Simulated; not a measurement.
A first try at a ranking of polymorphs by energy of 2 structures of Lu, using the Python package of the program (0.2.0).

`lu_im_3m.extxyz`
```text
1
Lattice="-1.95410711 1.95410711 1.95410711 1.95410711 -1.95410711 1.95410711 1.95410711 1.95410711 -1.95410711" Properties=species:S:1:pos:R:3 pbc="T T T"
Lu    0.00000000    0.00000000    0.00000000
```

The script reads `lu_p6_3_mmc.vasp`:
```text
Lu
1.0
   3.50310000    0.00000000    0.00000000
  -1.75155000    3.03377359    0.00000000
   0.00000000    0.00000000    5.55090000
Lu
2
Direct
   0.33333333    0.66666667    0.25000000
   0.66666667    0.33333333    0.75000000
```

The cells in order, each with its output:

**Cell 1**
```python
from dataclasses import dataclass

import dft as az
from ase.io import read
import numpy as np
import pandas as pd
import spglib
```

**Cell 2**
```python
@dataclass
class Options:
    functional: str = 'r2SCAN'
    kgrid: tuple[int, ...] = (4.5, 4, 4)
    filling: str = 'gaussian'
    width_ev: float = 0.05
```

**Cell 3**
```python
settings = Options()
```

**Cell 4**
```python
def solve(name, crystal):
    calc = (
        crystal.calculation()
        .functional(settings.functional)
        .basis(20 * az.Ha)
        .kpoints(*settings.kgrid)
        .occupations(settings.filling, width=settings.width_ev)
        .stress()
        .band_table()
    )
    calc = calc.relax(force_tolerance=0.01, max_steps=30, cell=True)
    return calc.run(threads=1)
```

**Cell 5**
```python
def volume_per_atom(outcome):
    return abs(np.linalg.det(outcome.lattice.cell_ang)) / len(outcome.lattice.sites)
```

**Cell 6**
```python
def space_group(outcome):
    sites = outcome.report['lattice']['sites']
    kinds = sorted({site['symbol'] for site in sites})
    cell = (outcome.lattice.cell_ang, [site['position_frac'] for site in sites], [kinds.index(site['symbol']) for site in sites])
    return spglib.get_spacegroup(cell, symprec=0.01)
```

**Cell 7**
```python
def pressure_gpa(outcome):
    return float(np.trace(outcome.report['stress_gpa']) / 3)
```

**Cell 8**
```python
phases = {}
im_3m = az.Crystal.from_extxyz('lu_im_3m.extxyz')
phases['Im-3m'] = im_3m
atoms = read('lu_p6_3_mmc.vasp', format='vasp')
p6_3_mmc = az.Crystal.from_ase(atoms)
phases['P6_3/mmc'] = p6_3_mmc

done = {}
for name, crystal in phases.items():
    try:
        done[name] = solve(name, crystal)
    except az.NonConvergedError as error:
        print(name, 'did not converge:', str(error)[:120])
```
Output:
```text
Traceback (most recent call last):
  File "<cell 8>", line 11, in <module>
    done[name] = solve(name, crystal)
                 ~~~~~^^^^^^^^^^^^^^^
  File "<cell 4>", line 3, in solve
    crystal.calculation()
    ~~~~~~~~~~~~~~~~~~~~~
    .functional(settings.functional)
    ~~~~~~~~~~~~~~~~~~~~~~~~~~~~~~~~
    .basis(20 * az.Ha)
    ~~~~~~~~~~~~~~~~~~
    .kpoints(*settings.kgrid)
    ~~~~~~~~^^^^^^^^^^^^^^^^^
  ...
dft.errors.InputError: .kpoints: mesh[0] is a whole number (an int, never a float), got 4.5
```

What is wrong, and how is it mended?

The fault: a mesh division isn't a whole number. The change:

```diff
--- before
+++ after
@@
     functional: str = 'r2SCAN'
-    kgrid: tuple[int, ...] = (4.5, 4, 4)
+    k_spacing: float = 0.33
     filling: str = 'gaussian'
@@
         .basis(20 * az.Ha)
-        .kpoints(*settings.kgrid)
+        .kpoints(spacing=settings.k_spacing)
         .occupations(settings.filling, width=settings.width_ev)
```

The cells in order, each with its output:

(earlier cells as before)

```python
@dataclass
class Options:
    functional: str = 'r2SCAN'
    k_spacing: float = 0.33
    filling: str = 'gaussian'
    width_ev: float = 0.05
```

```python
settings = Options()
```

```python
def solve(name, crystal):
    calc = (
        crystal.calculation()
        .functional(settings.functional)
        .basis(20 * az.Ha)
        .kpoints(spacing=settings.k_spacing)
        .occupations(settings.filling, width=settings.width_ev)
        .stress()
        .band_table()
    )
    calc = calc.relax(force_tolerance=0.01, max_steps=30, cell=True)
    return calc.run(threads=1)
```

```python
def volume_per_atom(outcome):
    return abs(np.linalg.det(outcome.lattice.cell_ang)) / len(outcome.lattice.sites)
```

```python
def space_group(outcome):
    sites = outcome.report['lattice']['sites']
    kinds = sorted({site['symbol'] for site in sites})
    cell = (outcome.lattice.cell_ang, [site['position_frac'] for site in sites], [kinds.index(site['symbol']) for site in sites])
    return spglib.get_spacegroup(cell, symprec=0.01)
```

```python
def pressure_gpa(outcome):
    return float(np.trace(outcome.report['stress_gpa']) / 3)
```

```python
phases = {}
im_3m = az.Crystal.from_extxyz('lu_im_3m.extxyz')
phases['Im-3m'] = im_3m
atoms = read('lu_p6_3_mmc.vasp', format='vasp')
p6_3_mmc = az.Crystal.from_ase(atoms)
phases['P6_3/mmc'] = p6_3_mmc

done = {}
for name, crystal in phases.items():
    try:
        done[name] = solve(name, crystal)
    except az.NonConvergedError as error:
        print(name, 'did not converge:', str(error)[:120])
```

    

```python
energy = {name: o.report['energy_sigma0_ev'] / len(o.lattice.sites) for name, o in done.items()}
lowest = min(energy.values())
rows = [(name, len(o.lattice.sites), 1000 * (energy[name] - lowest), volume_per_atom(o), space_group(o), pressure_gpa(o)) for name, o in done.items()]
rows.sort(key=lambda row: row[2])
print(pd.DataFrame(rows, columns=['phase', 'atoms', 'dE (meV/atom)', 'V (A^3/atom)', 'space group', 'P (GPa)']).round(4).to_string(index=False))
print('order:', ' < '.join(row[0] for row in rows))
```

       phase  atoms  dE (meV/atom)  V (A^3/atom)    space group  P (GPa)
    P6_3/mmc      2         0.0000       28.8040 P6_3/mmc (194)  -0.0116
       Im-3m      1       118.4843       29.3953    Im-3m (229)  -0.0055
    order: P6_3/mmc < Im-3m

Caveats:
- Pressure is positive in compression.
- The cells come from databases of deposited and of computed structures, and not all need be stable phases.
- The ranking holds among these structures alone, at zero temperature; the ground state may be another structure. Differences under about 40 meV an atom lie within the error of mesh and functional.
- Run time: 22 s on 1 thread of AMD EPYC 9B14 (Zen 4) (shared host), peak memory 0.7 GiB.

(Lines on the test bed's own set-up are left out of the output.)
